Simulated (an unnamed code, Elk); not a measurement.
## Core-level binding energy of Zn in ZnPt

```yaml
crystal:
  lattice:
    - [0.00000, 2.86400, 3.51000]
    - [2.86400, 0.00000, 3.51000]
    - [2.86400, 2.86400, 0.00000]
  atoms:
    - { symbol: Zn, position: [0.25000, 0.25000, 0.25000] }
    - { symbol: Zn, position: [0.75000, 0.75000, 0.75000] }
    - { symbol: Pt, position: [0.00000, 0.00000, 0.00000] }
    - { symbol: Pt, position: [0.50000, 0.50000, 0.50000] }
```

The cell is entry 1522602 of the Crystallography Open Database, unrelaxed.

Level of theory: DFT with LDA, scalar-relativistic, in Elk 11.2.3 (with local patches); a Γ-centred 7×7×7 k mesh, Fermi–Dirac smearing of 0.082 eV, R·Kmax = 7, lmax = 8, sphere radii Zn 2.20, Pt 2.57 bohr, no spin polarisation. all-electron APW+lo with Dirac cores.

Spin–orbit coupling is left out of the bands (the Dirac cores keep it), which matters for the heavy atoms. Elk's basis wasn't converged run by run.

Part or all of an electron is taken from a core state of atom 1 (Zn) and put into the lowest empty bands, so the cell stays neutral. The hole repeats at 4.1 Å and is shared by both spins, which makes its energy higher than that of a spin-polarised hole, most of all for deep s shells.

PAW puts the pressure of this cell at -10.98 GPa.

```csv
hole,ground-state level below the Fermi level (eV),ΔE per electron (eV),level below the new Fermi level (eV),valence charge drawn into the sphere (e)
0.25 in 2p3/2,991.70,998.16,1005.10,0.164
0.50 in 2p3/2,991.70,1004.98,1018.70,?
1.00 in 2p3/2,991.70,1018.64,1046.39,0.633
```

Task: Fill in "valence charge drawn into the sphere (e)" for the row "0.50 in 2p3/2".

Result: 0.322.

Task: Which two entries should agree by Slater's transition-state argument, and do they?

Result: The level at half a hole and the energy of the whole hole: 1018.70 against 1018.64 eV, a difference of 0.05 eV. The whole hole costs 26.9 eV more than the depth of the ground-state level.

Task: What does the unnamed code give on PAW files with a hole dataset, in the same cell and mesh (cutoff 420 eV, files made under PBE, valence with spin)?

Result: 2p 1024.80 eV. For p, d and f shells these are weighted means of the spin–orbit lines, which lie above the line of higher j. The two programs treat the hole's spin and the core's relativity in different ways, so their absolute values needn't agree.

Wall time with 4 atoms in the input: unnamed code, 8.9 s, on one thread of Intel Xeon 6975P-C (Granite Rapids). Time covers all that its run computed. The hosts were shared, so the times are rough. The unnamed code was a development build.
